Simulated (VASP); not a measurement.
A calculation with VASP 6.6.1 of Nb2AsC (ASE script, structure from a POSCAR):

run.py

```python
from ase.calculators.vasp import Vasp
from ase.dft.bandgap import bandgap
from ase.io import read

atoms = read('POSCAR')
calc = Vasp(
    directory='calc',
    xc='lda',
    pp='LDA',
    setups='minimal',
    prec='Accurate',
    encut=500,
    ediff=1e-06,
    ismear=0,
    sigma=0.05,
    lreal=False,
    lasph=True,
    nelm=60,
    algo='Normal',
    isif=2,
    lwave=False,
    lcharg=False,
    kpts=[9, 9, 3],
    gamma=True,
    nbands=41,
)
atoms.calc = calc

print('energy (eV):', atoms.get_potential_energy())
print('free energy (eV):', atoms.get_potential_energy(force_consistent=True))
print('forces (eV/A):')
print(atoms.get_forces())
print('stress (eV/A^3, Voigt):', atoms.get_stress())
print('Fermi level (eV):', calc.get_fermi_level())
gap, top, bottom = bandgap(calc)
print('band gap (eV):', gap, 'from (spin, k, band)', top, 'to', bottom)
```

The input POSCAR:

```
Nb2AsC
1.0
    3.3572416771      0.0000000000      0.0000000000
   -1.6786208385      2.9074565790      0.0000000000
    0.0000000000      0.0000000000     11.9319563700
Nb As C
4 2 2
Direct
    0.3333333333      0.6666666667      0.0946661600
    0.6666666667      0.3333333333      0.5946661600
    0.6666666667      0.3333333333      0.9053338400
    0.3333333333      0.6666666667      0.4053338400
    0.3333333333      0.6666666667      0.7500000000
    0.6666666667      0.3333333333      0.2500000000
    0.0000000000      0.0000000000      0.0000000000
    0.0000000000      0.0000000000      0.5000000000
```

Potentials or basis: VASP PAW LDA potentials, release 64 (Nb_pv, As, C).

Launch:

```console
$ python run.py
```

The cell comes from a database or a generator and needn't be the stable form of this composition.

**Question.** Write the same calculation in another form: native input, structure from a POSCAR.

**Answer.** As run:

Contents of INCAR:

```
PREC = Accurate
ENCUT = 500
EDIFF = 1E-6
ISMEAR = 0
SIGMA = 0.05
LREAL = F
LASPH = T
NELM = 60
ALGO = Normal
ISIF = 2
LWAVE = F
LCHARG = F
GGA = CA
```

File KPOINTS:

```
regular mesh
0
Gamma
  9 9 3
```

Contents of POSCAR:

```
Nb2AsC
3.3572
    1.000012414244      0.000000000000      0.000000000000
   -0.500006207107      0.866036154831      0.000000000000
    0.000000000000      0.000000000000      3.554139273800
Nb As C
4 2 2
Direct
    0.3333333333      0.6666666667      0.0946661600
    0.6666666667      0.3333333333      0.5946661600
    0.6666666667      0.3333333333      0.9053338400
    0.3333333333      0.6666666667      0.4053338400
    0.3333333333      0.6666666667      0.7500000000
    0.6666666667      0.3333333333      0.2500000000
    0.0000000000      0.0000000000      0.0000000000
    0.0000000000      0.0000000000      0.5000000000
```

Potentials or basis: VASP PAW LDA potentials, release 64 (Nb_pv, As, C).

Command:

```console
$ cat potpaw_LDA.64/Nb_pv/POTCAR potpaw_LDA.64/As/POTCAR potpaw_LDA.64/C/POTCAR > POTCAR
$ mpirun -np 1 vasp_std > vasp.out
```

Both were run:

|  | ASE script, structure from a POSCAR | native input, structure from a POSCAR |
| --- | --- | --- |
| Pressure | -8.7 GPa | -8.7 GPa |
| Largest force | 0.265 eV/Å | 0.265 eV/Å |
| Band gap on the k mesh | none (metal or under the smearing width) | none (metal or under the smearing width) |

Keys that steer only the numerical path or the files written may differ.

Time and hardware: of two timed runs behind this (LDA single point; inputs of 8 atoms), the shorter needed 70 s of wall time and the longer 85 s, on one MPI rank of Intel Xeon Platinum 8488C (Sapphire Rapids). The hosts were shared with other jobs, which can slow a run.
